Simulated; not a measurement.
A run of the program:

Contents of input.yaml:

```yaml
crystal:
  lattice:
    - [3.858, 0.0, 0.0]
    - [0.0, 3.858, 0.0]
    - [0.0, 0.0, 7.911]
  atoms:
    - { symbol: Br, position: [0.5, 0.0, 0.33] }
    - { symbol: Br, position: [0.0, 0.5, 0.67] }
    - { symbol: Ca, position: [0.5, 0.0, 0.86] }
    - { symbol: Ca, position: [0.0, 0.5, 0.14] }
    - { symbol: H, position: [0.5, 0.5, 0.0] }
    - { symbol: H, position: [0.0, 0.0, 0.0] }
kpoints:
  mp_grid: { grid: [7, 7, 4] }
  band_path:
    path:
      - [0.0, 0.0, 0.0]
      - [0.0, 0.5, 0.0]
      - [0.5, 0.5, 0.0]
      - [0.0, 0.0, 0.0]
      - [0.0, 0.0, 0.5]
      - [0.0, 0.5, 0.5]
      - [0.5, 0.5, 0.5]
      - [0.0, 0.0, 0.5]
    npoints: 10
scf:
  occupations: { method: fermi_dirac, width: 0.05 }
hamiltonian:
  xc: pbesol
  pseudopotentials: { kind: all_electron, lapw: { basis_error: 0.002 } }
output:
  forces: true
  stress: true
  eigenvalues: true
```

Potentials or basis: all-electron LAPW, scalar-relativistic.

Run with:

```bash
$ dft run input.yaml --threads 4 --pin off --max-ram 12288MiB --backend cpu --events-out ev --progress --plain --runs-dir out
```

Hardware: 4 threads of AMD EPYC 7R43 64-Core Processor (Zen 3) (shared host).

Estimate the wall time of this run.

Run time: 13 s on 4 threads of AMD EPYC 7R43 64-Core Processor (Zen 3) (shared host), peak memory 0.46 GiB. Counts: scf iterations 9, plane waves 633, k points 30, bands 44.
